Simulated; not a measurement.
Density of states of YCoC (P4/mmm, a = 3.555 Å, b = 3.555 Å, c = 3.632 Å, α = 90.00°, β = 90.00°, γ = 90.00°), in states per eV and primitive cell, averaged over bins of 0.4 eV. The calculation used DFT r2SCAN, scalar-relativistic, plane waves, PAW.

Plane waves to 500 eV, a k mesh through Γ of 12×12×12 on the computed 3-atom cell and Gaussian smearing (0.10 eV); collinear spin from starting moments 0 1.29 0 μB.

The cell is relaxed at this level. The states (both spins) are summed by tetrahedra on a 18×18×18 mesh at the self-consistent density. Energies are bin centres; the table starts no lower than −8 eV and ends at 6 eV, or lower where the solved bands end.

It is a metal at this level.

```tsv
E − E_F (eV)	total	Co 3d down	Co 3d up	Y 4d up	Y 4d down	C 2p up	C 2p down
-6.15	0.32	0.00	0.10	0.03	0.00	0.14	0.01
-5.75	0.72	0.08	0.12	0.02	0.05	0.15	0.19
-5.35	0.66	0.06	0.13	0.04	0.03	0.15	0.15
-4.95	1.07	0.07	0.31	0.08	0.05	0.29	0.16
-4.55	1.96	0.15	0.54	0.12	0.11	0.47	0.34
-4.15	2.90	0.27	0.90	0.11	0.14	0.55	0.48
-3.75	2.15	0.37	0.56	0.07	0.13	0.30	0.47
-3.35	3.68	0.47	1.83	0.21	0.11	0.26	0.52
-2.95	3.20	0.33	1.79	0.15	0.11	0.16	0.43
-2.55	3.46	0.64	1.27	0.18	0.29	0.22	0.49
-2.15	4.62	0.88	2.22	0.22	0.34	0.28	0.37
-1.75	2.97	1.54	0.33	0.18	0.21	0.39	0.14
-1.35	2.86	1.62	0.25	0.15	0.31	0.30	0.09
-0.95	1.94	0.71	0.23	0.16	0.33	0.26	0.07
-0.55	1.39	0.43	0.22	0.17	0.13	0.21	0.08
-0.15	1.25	0.31	0.24	0.16	0.12	0.20	0.12
0.25	1.48	0.46	0.23	0.23	0.11	0.21	0.14
0.65	2.53	1.37	0.17	0.34	0.18	0.15	0.17
1.05	2.25	0.71	0.14	0.40	0.45	0.14	0.17
1.45	1.73	0.44	0.09	0.39	0.37	0.10	0.15
1.85	1.43	0.28	0.06	0.36	0.36	0.07	0.14
2.25	0.89	0.14	0.03	0.22	0.28	0.04	0.09
2.65	0.64	0.06	0.03	0.23	0.15	0.06	0.05
3.05	1.04	0.09	0.03	0.32	0.33	0.06	0.08
3.45	1.23	0.08	0.04	0.42	0.39	0.07	0.07
3.85	1.50	0.09	0.04	0.53	0.50	0.07	0.07
4.25	1.79	0.09	0.04	0.67	0.68	0.07	0.08
4.65	1.93	0.07	0.04	0.73	0.70	0.10	0.10
5.05	2.46	0.08	0.05	0.90	0.89	0.15	0.15
5.45	2.63	0.08	0.05	0.91	0.85	0.20	0.20
```

The columns after the total are the main Löwdin projections on the occupied valence shells of the potentials; 8 others are left out. The rest of the total lies in those, in shells that are empty in the free atom, which aren't projected, and between the atoms.

The state reached may not be the lowest one.

Only this magnetic start was tried.

Whether YCoC exists in this form wasn't checked.

Cost: 1 run of about 4.5 core-minutes, on Intel Xeon Processor @ 2.50GHz (Skylake/Cascade Lake) (shared hosts).